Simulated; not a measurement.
# Perturbing Na3PaF8

Base: a structure deposited in the COD whose atoms were relaxed with PBE, the cell held.

```yaml
crystal:
  lattice:
    - [-2.74650, 2.74650, 5.48500]
    - [2.74650, -2.74650, 5.48500]
    - [2.74650, 2.74650, -5.48500]
  atoms:
    - { symbol: Na, position: [0.75000, 0.25000, 0.50000] }
    - { symbol: Na, position: [0.25000, 0.75000, 0.50000] }
    - { symbol: Na, position: [0.50000, 0.50000, 0.00000] }
    - { symbol: Pa, position: [0.00000, 0.00000, 0.00000] }
    - { symbol: F, position: [0.34995, 0.34995, 0.46612] }
    - { symbol: F, position: [0.34995, 0.88383, 0.00000] }
    - { symbol: F, position: [0.88383, 0.88383, 0.53388] }
    - { symbol: F, position: [0.88383, 0.34995, 0.00000] }
    - { symbol: F, position: [0.65005, 0.11617, 0.00000] }
    - { symbol: F, position: [0.65005, 0.65005, 0.53388] }
    - { symbol: F, position: [0.11617, 0.65005, 0.00000] }
    - { symbol: F, position: [0.11617, 0.11617, 0.46612] }
```

Atoms are numbered from 1 in the order listed; like atoms form one site, named after its first atom.

All values are calculated (DFT, PBE, plane waves and PAW, scalar-relativistic, 420 eV cutoff, Γ-centred 6×6×6 k-points, Fermi–Dirac smearing 0.02 eV), not measured. The variant's k-mesh is 4×4×6.

Q: Variant: atom 6 (F) moved by 0.05 Å along (0.000, 0.050, 0.000) Å. What happens to the gradients (10²¹ V/m²)?

A: 

```csv
site,atoms,V_zz base,η base,V_zz variant,η variant
Na1,1,-0.12,0.00,-0.15,0.37
Na2,2,-0.12,0.00,-0.11,0.30
Na3,3,0.26,0.00,0.26,0.34
Pa,4,-0.52,0.00,3.16,0.21
F5,5,4.61,0.02,4.66,0.04
F6,6,4.61,0.02,4.72,0.04
F7,7,4.61,0.02,4.53,0.04
F8,8,4.61,0.02,4.65,0.02
F9,9,4.61,0.02,4.65,0.01
F10,10,4.61,0.02,4.65,0.02
F11,11,4.61,0.02,4.67,0.03
F12,12,4.61,0.02,4.67,0.01
```

The largest change of V_zz along a kept axis is on F6, from 4.61 to 4.72. The whole tensor moves most on Pa, by 3.22 along its most changed direction. In per cent, |V_zz| changes by -2 to +2 on F (all sites that start above 0.5, bar those whose gradient vanishes or changes sign or whose main axis turns by over 40°). Where |V_zz| stays above 0.1 and the axes keep their order, η moves most on Na1, from 0.00 to 0.37. On Pa the largest principal value lies along another axis in the second run, so the two V_zz can't be compared directly. The number of symmetry-distinct sites goes from 4 to 12.

Spin–orbit coupling is left out, which shifts gradients on Pa by tens of per cent.
For the variant: The atoms aren't relaxed after the move (largest force 0.3 eV/Å).

Of two timed runs behind this (inputs of 12 atoms), the shorter needed 46 s of wall time and the longer 48 s, on one thread of Intel Xeon Platinum 8488C (Sapphire Rapids). Launch command: `dft run input.yaml --threads 1 --pin off --max-ram 3072MiB --backend cpu --events-out ev --progress --plain --runs-dir out`. The hosts were shared with other jobs. The program was a development build.
